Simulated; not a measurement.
# LDA, PBE, PBEsol and r²SCAN on HgSe

```
Hg Se
1.0
     0.00000    2.90461    2.90461
     2.90461    0.00000    2.90461
     2.90461    2.90461    0.00000
Hg Se
1 1
Direct
  0.00000 0.00000 0.00000
  0.50000 0.50000 0.50000
```

Atoms are numbered in the order listed.

Structure from Materials Project entry mp-957 (possibly hypothetical), not relaxed further.

No spin–orbit coupling, which matters for the heavy atoms here.

One fixed cell is solved with several functionals by full-potential LAPW, scalar-relativistically. A positive pressure means that the functional wants a larger cell.

Sampling and basis: a Γ-centred 10×10×10 k mesh, Fermi–Dirac smearing of 0.03 eV, basis error target 0.25 meV/atom, no spin polarisation.

One of the runs gave P (GPa) = -0.56, lowest level at Γ above −25 eV, from the valence-band top or, without a gap, the Fermi level (eV) = -13.25. Which setting was it?
A. LDA
B. PBE
C. PBEsol
D. r²SCAN

B. The full set:
```csv
setting,P (GPa),"lowest level at Γ above −25 eV, from the valence-band top or, without a gap, the Fermi level (eV)"
PBEsol,-4.46,-13.26
LDA,-6.48,-13.28
r²SCAN,-2.18,-13.75
PBE,-0.56,-13.25
```

Time and hardware: 4 timed runs behind this (inputs of 2 atoms) took 25 to 55 s of wall time each, on one thread (processor not recorded). The program was a development build.
